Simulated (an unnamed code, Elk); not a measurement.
# Core levels of TmCd

```yaml
crystal:
  lattice:
    - [3.64500, 0.00000, 0.00000]
    - [0.00000, 3.64500, 0.00000]
    - [0.00000, 0.00000, 3.64500]
  atoms:
    - { symbol: Tm, position: [0.50000, 0.50000, 0.50000] }
    - { symbol: Cd, position: [0.00000, 0.00000, 0.00000] }
```

Atoms are numbered in the order listed.

The geometry is COD entry 1524774, unchecked; take it as a test cell.

Semilocal functionals without a Hubbard term describe localised f shells poorly; where the shell is localised, the real material differs.

Runs of this kind can end on a higher state of the open shell or of the magnetic order, so this needn't be the ground state of the method.

Level of theory: DFT, PBE, all-electron APW+lo, Dirac cores, scalar-relativistic bands in Elk 11.2.3 with local patches.

Settings: a Γ-centred 9×9×9 k mesh, Fermi–Dirac smearing of 0.0544 eV, R·Kmax = 8 on the mean sphere radius, lmax = 10, spin-polarised from start moments Tm1 up, ending with a cell moment of 1.32 μB; the unnamed code's LAPW agrees with Elk's plain run of this crystal in finding no gap and within 0.2 μB a magnetic atom in the moment (where the two part, Elk's levels and gaps are left out).

Levels are Kohn–Sham eigenvalues in eV below the Fermi level. Cores are solved by the Dirac equation on point nuclei, without Breit or QED terms; the bands are scalar-relativistic. These are initial-state values: measured binding energies are usually larger (except deep s levels of the heaviest atoms), while splittings and shifts carry over better.

Tm1 (sphere radius 2.80 bohr, 67.32 e inside): 1s 59217.9, 2s 9983.6, 2p1/2 9514.8, 2p3/2 8534.6, 3s 2242.5, 3p1/2 2036.5, 3p3/2 1829.50, 3d3/2 1478.42, 3d5/2 1433.19, 4s 440.32, 4p1/2 357.48, 4p3/2 310.71, 4d3/2 174.50, 4d5/2 165.98
Cd2 (sphere radius 2.60 bohr, 46.78 e inside): 1s 26507.1, 2s 3931.9, 2p1/2 3660.1, 2p3/2 3467.6, 3s 730.50, 3p1/2 621.61, 3p3/2 587.23, 3d3/2 394.59, 3d5/2 387.60, 4s 102.84

(1) What are the spin–orbit splittings of the core shells of Cd2?

Results:

(1) 2p 192.5 eV, 3p 34.4 eV, 3d 7.0 eV.

Wall-clock times with 2 atoms in the input: unnamed code, 4.6 min on one thread (processor not recorded). Time covers all that its run computed. Some hosts were shared, and the unnamed code was a development build.
